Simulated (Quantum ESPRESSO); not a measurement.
A run of Quantum ESPRESSO 7.5 is set up as follows.

pw.in

```
&CONTROL
  calculation = 'vc-relax'
  prefix = 'pwscf'
  outdir = './tmp'
  pseudo_dir = './pseudo'
  tprnfor = .true.
  tstress = .true.
  disk_io = 'low'
  nstep = 40
  forc_conv_thr = 0.0004
  etot_conv_thr = 1d-05
/
&SYSTEM
  ibrav = 0
  nat = 3
  ntyp = 2
  ecutwfc = 58
  nbnd = 19
  input_dft = 'bp'
  occupations = 'smearing'
  smearing = 'fd'
  degauss = 0.00367493
/
&ELECTRONS
  conv_thr = 6d-10
  electron_maxstep = 120
  mixing_beta = 0.5
/
&IONS
  ion_dynamics = 'bfgs'
/
&CELL
  cell_dynamics = 'bfgs'
  press = 0
  press_conv_thr = 0.3
/
ATOMIC_SPECIES
Hf   178.4900 Hf.upf
S     32.0600 S.upf
CELL_PARAMETERS angstrom
   3.6396641800    0.0000000000    0.0000000000
  -1.8198320900    3.1520416411    0.0000000000
   0.0000000000    0.0000000000    6.0555624700
ATOMIC_POSITIONS crystal
Hf     0.0000000000    0.0000000000    0.0000000000
S      0.3333333333    0.6666666667    0.2360479500
S      0.6666666667    0.3333333333    0.7639520500
K_POINTS automatic
8 8 5 0 0 0
```

Potentials or basis: PseudoDojo 0.4.1 SR PBE standard.

Launch:

```console
$ OMP_NUM_THREADS=1 pw.x -in pw.in > pw.out
```

Question: What does it give for the relaxed cell?

Answer: a = 3.664 Å, b = 3.664 Å, c = 6.642 Å, α = 90.00°, β = 90.00°, γ = 120.00°.

Question: What does it give for the space group after relaxing (to 0.05 Å)?

Answer: P-3m1 (No. 164).

Question: Estimate the relaxed volume.

Answer: 25.73 Å³/atom.

Final structure:
```xyz
3
Lattice="3.6636 0.0000 0.0000 -1.8318 3.1727 0.0000 0.0000 0.0000 6.6417" Properties=species:S:1:pos:R:3 pbc="T T T"
Hf    0.0000    0.0000    0.0000
S     0.0000    2.1152    1.4401
S     1.8318    1.0576    5.2016
```

Caveat: the potentials were made for another functional, which shifts forces and pressure.

The BP86 cell relaxation behind this (3 atoms in its input) took 4.7 min of wall time on one thread of Intel Xeon 6985P-C (Granite Rapids). The host was shared with other jobs.
